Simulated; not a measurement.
Method: DFT PBE, scalar-relativistic, plane waves, PAW. All cells share a 420 eV cutoff and Γ-centred k meshes spaced at most about 0.3 Å⁻¹ (2π included). No spin polarisation.

These are static total energies at zero pressure.

Two relaxed structures of Rb2PbO2:

A. Space group P6_3mc (No. 186), hexagonal, a = 4.444 Å, c = 16.081 Å. Rb on its first site is surrounded by 3 O at 2.66 Å and 3 Pb at 3.82 Å; Rb on its second site has 3 O at 2.95 Å and 3 Pb at 3.46 Å; Pb has 1 O at 2.12 Å, 3 O at 2.71 Å, 3 Rb at 3.46 Å and 3 Rb at 3.82 Å; O on its first site is surrounded by 3 Pb at 2.71 Å and 3 Rb at 2.95 Å; O on its second site has 1 Pb at 2.12 Å and 3 Rb at 2.66 Å.

B. Space group P-1 (No. 2), triclinic, a = 7.693 Å, b = 7.979 Å, c = 10.638 Å, α = 76.2°, β = 70.5°, γ = 61.2°. Around Rb on its first site lie 3 O at 2.83–2.91 Å, 1 O at 3.11 Å, 5 Pb at 3.73–4.16 Å and 7 Rb at 3.89–4.24 Å; Rb on its second site is surrounded by 3 O at 2.81–2.85 Å, 4 Pb at 3.71–4.18 Å, 2 Rb at 3.73–3.74 Å and 1 Rb at 4.02 Å; Rb on its third site is surrounded by 5 O at 2.83–3.07 Å, 1 Pb at 3.65 Å, 7 Rb at 3.71–4.01 Å and 2 Pb at 3.95–4.04 Å; Pb on its first site is surrounded by 3 O at 2.14–2.30 Å, 1 Pb at 3.35 Å, 9 Rb at 3.73–4.18 Å and 1 O at 4.08 Å; around O on its first site lie 1 Pb at 2.14 Å and 5 Rb at 2.86–3.02 Å; 5 more sites not described.

Question: Which is lower in energy, and by how much?

Answer: B is lower, by 296 meV/atom. A has space group P6_3mc (No. 186), 27.5 Å³/atom and a gap of 1.21 eV on its mesh; B has space group P-1 (No. 2), 26.8 Å³/atom and a gap of 1.89 eV. Counting O atoms around Pb and Rb (those within 1.25 times the shortest such distance or 1.15 times the sum of covalent radii; a slash parts the counts of unlike sites), A has Rb 3, Pb 1 and B has Rb 3/4/5, Pb 3. Origin: A, invented; B, reached from a Materials Project cell.

Spin–orbit coupling, which can matter for Pb, is left out. Kohn–Sham gaps at this level usually fall short of measured ones. The missing spin–orbit coupling can work the other way here. Cells relaxed within their symmetry can be saddle points.
